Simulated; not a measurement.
# TiZnH₁₂O₆F₆, one structure, two calculations

Cell: a computed structure from the Materials Project (it need not be an observed phase).

Space group R-3:H (No. 148); a = 9.6606, c = 10.1425 Å, γ = 120.00°.

```csv
site,Wyckoff,site symmetry,x,y,z
Ti,3b,-3.,0.0000,0.0000,0.5000
Zn,3a,-3.,0.0000,0.0000,0.0000
H3,18f,1,0.8281,0.0049,0.2168
H4,18f,1,0.6276,0.7390,0.5687
O,18f,1,0.5142,0.6709,0.5465
F,18f,1,0.8552,0.0242,0.3899
```

One atom of each set is listed; the run and its k-mesh use a cell of 26 atoms with edges of 6.52, 6.52, 6.52 Å.

First run. Computed with an electronic-structure code: DFT, PBE, plane waves and PAW, scalar-relativistic, 420 eV cutoff, Γ-centred 3×3×3 k-points, Fermi–Dirac smearing 0.02 eV.

```csv
site,V_zz (10²¹ V/m²),η
Ti,-0.81,0.00
Zn,0.13,0.00
H3,3.51,0.14
H4,3.60,0.14
O,-15.17,0.61
F,5.25,0.58
```

Second run. The same atoms and settings, except that the functional is r2SCAN and the cutoff is 500 eV.

Q: Given the first result, estimate the second.

A: 

```
site    V_zz     η  change of V_zz
  Ti   -0.82  0.00           -0.01
  Zn    0.13  0.00            0.00
  H3    3.41  0.15           -0.10
  H4    3.50  0.14           -0.10
   O  -15.40  0.62           -0.23
   F    5.39  0.52           +0.14
```

The largest change of V_zz is on O, from -15.17 to -15.40. In per cent, |V_zz| changes by +1 on Ti, -3 on H, +2 on O, +3 on F (all sites that start above 0.5).

The lattice is static: at room temperature water may turn and average the couplings of its hydrogen.
For the second run: At this cell the principal stresses reach 5 GPa in size with r2SCAN, which can matter for small gradients. The largest force is 0.6 eV/Å, so the atoms aren't at the calculated equilibrium and relaxing them would move these values. With these PAW files V_zz is typically within 2 to 3 % of all-electron values, but misses above 10 % occur on Zn.

Of two timed runs behind this (inputs of 26 atoms), the shorter took 11 s of wall time and the longer 21 s, on one thread of Intel Xeon 6975P-C (Granite Rapids). Launch command: `dft run input.yaml --threads 1 --pin off --max-ram 2560MiB --backend cpu --events-out ev --progress --plain --runs-dir out`. The hosts were shared with other jobs. The program was a development build.
